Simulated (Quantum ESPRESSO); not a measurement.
# TiNi under changes of volume

One of the cells (13.684 Å³/atom); the others are scaled copies at fixed shape and fractional positions:

```
Ni Ti
1.0
     2.88370    0.00000    0.00000
     0.00000    4.10620    0.00000
    -0.64457    0.00000    4.62268
Ni Ti
2 2
Direct
  0.03870 0.75000 0.17480
  0.96130 0.25000 0.82520
  0.58870 0.25000 0.28160
  0.41130 0.75000 0.71840
```

```yaml
Program: Quantum ESPRESSO 7.5
Functional: LDA
Potentials_or_basis: GBRV 1.5 LDA
Cutoff: 612 eV
Density_cutoff: 4898 eV
k_mesh: 6 × 5 × 4
Occupations: fermi-dirac, width 0.05 eV
Spin: collinear spin, ferromagnetic start
Starting_moments: "[1.0, 1.0, 1.0, 1.0] μB"
```

| volume (Å³/atom) | energy over the lowest point (meV/atom) | pressure (GPa) |
| --- | --- | --- |
| 12.863 | 0.00 | -1.3 |
| 13.137 | 5.22 | -5.1 |
| 13.411 | 16.50 | -8.4 |
| 13.684 | 33.18 | -11.4 |
| 13.958 | ? | ? |
| 14.232 | 80.53 | -16.4 |
| 14.505 | 110.22 | -18.5 |

**Question.** What does the run at 13.958 Å³/atom give?

**Answer.** Energy over the lowest point 54.70 meV/atom; pressure -14.0 GPa.

Worked out: A Birch-Murnaghan fit of order 3 (a polynomial in V^(-2/3)) to the other rows has its minimum at 12.78 Å³/atom, just outside them, with B0 = V·E''(V) = 190 GPa and B' = 4.2 at fixed shape and positions, which overstates the stiffness. It gives 54.68 meV/atom at 13.958 Å³/atom, against the run's 54.70, and -dE/dV = -13.9 GPa, against -14.0.

Energies are extrapolated to zero smearing.

Caveats: some runs use coarse meshes.

Time and hardware: 7 timed runs behind this (LDA single point; inputs of 4 atoms) took 3.8 to 4.2 min of wall time each (median 4 min), on 2 MPI ranks of Intel Xeon at 2.5 GHz (Skylake/Cascade Lake). Launch command: `OMP_NUM_THREADS=1 mpirun -n 2 pw.x -nk 2 -in pw.in > pw.out`. The hosts were shared with other jobs, which can slow a run.
